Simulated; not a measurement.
The system is LaC2.

```
CELL_PARAMETERS angstrom
-1.96700 1.96700 3.28600
1.96700 -1.96700 3.28600
1.96700 1.96700 -3.28600
ATOMIC_POSITIONS crystal
La 0.00000 0.00000 0.00000
C 0.59700 0.59700 0.00000
C 0.40300 0.40300 0.00000
```

```yaml
Program: an electronic-structure code
Task: relaxation of cell and atoms
Functional: PBE
Dispersion: D3(BJ)
Potentials_or_basis: built-in PAW
Cutoff: "420 eV (not typed: the program's choice for these potentials)"
k_mesh: 10 × 10 × 10
Occupations: fermi-dirac, width 0.05 eV
Spin: no spin polarisation
```

At the start: volume 16.95 Å³/atom.

Problem. Where does the relaxation end?

Solution. It ends after 5 steps and the volume is 16.69 Å³/atom (-1.5 %); space group I4/mmm (No. 139, to 0.05 Å).

Step by step:
```tsv
step	energy change (eV)	largest force (eV/Å)	volume (Å³)
1	0.0000	1.2620	50.86
2	-0.0166	0.1141	50.08
3	-0.0168	0.0107	50.07
4	-0.0167	0.0011	50.08
5	-0.0159	0.0004	50.08
```

Final structure:
```
La C
1.0
    -1.95610    1.95610    3.27208
     1.95610   -1.95610    3.27208
     1.95610    1.95610   -3.27208
La C
1 2
Direct
  0.00000 0.00000 0.00000
  0.59886 0.59886 0.00000
  0.40114 0.40114 0.00000
```

Caveat: the plane-wave basis is chosen anew once the cell has moved, so the energies of steps on either side of that aren't comparable.

The PBE+D3(BJ) cell relaxation behind this (3 atoms in its input) needed 11 s of wall time on 2 threads of Intel Xeon Platinum 8488C (Sapphire Rapids), with a peak memory of 0.46 GiB. Launch command: `dft run input.yaml --threads 2 --pin off --max-ram 5632MiB --backend cpu --events-out ev --progress --plain --runs-dir out`. The host was shared with other jobs. The program was a development build.
